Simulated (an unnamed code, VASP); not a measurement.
**RbCl: VASP beside the unnamed code**

```xyz
2
Lattice="3.9360 0.0000 0.0000 0.0000 3.9360 0.0000 0.0000 0.0000 3.9360" Properties=species:S:1:pos:R:3 pbc="T T T"
Rb    0.0000    0.0000    0.0000
Cl    1.9680    1.9680    1.9680
```

Measurements of this composition are mostly on another form, of space group No. 225.

Alike in both runs: task single point; functional PBE; k mesh 7 × 7 × 7; occupations fermi-dirac, width 0.05 eV; no spin polarisation.

|  | VASP | unnamed code |
| --- | --- | --- |
| version | VASP 6.6.1 | unnamed code |
| potentials or method | VASP PAW PBE potentials, release 64 (Rb_sv, Cl) | unnamed-code PAW |
| plane-wave cutoff (eV) | 520 | 420 |
| valence electrons in the cell | 16 | 16 |

|  | VASP | unnamed code | unnamed code less VASP |
| --- | --- | --- | --- |
| gap on the k mesh at the Fermi level (eV) | 4.99 | 4.99 | +0.002 |
| least direct gap on the mesh (eV) | 5.06 | 5.06 | +0.001 |
| pressure (GPa) | 0.9 | 0.9 | -0.01 |

Caveats: an odd mesh through Γ misses points on the zone boundary, where band edges often lie (VASP); odd divisions of the mesh miss points on the zone boundary, where band edges often lie, so the gap on the mesh can be too wide (unnamed code).

Cost of the runs:

- unnamed code: 1.9 s of wall time on 1 thread of an Intel Xeon at 2.3 GHz, started by `dft run input.yaml --threads 1 --pin off --max-ram 3584MiB --backend cpu --events-out ev --progress --plain --runs-dir out`.

Each run was timed once on a host shared with other jobs, which can slow it. A time includes anything else that the run computed. The unnamed code was a development build.
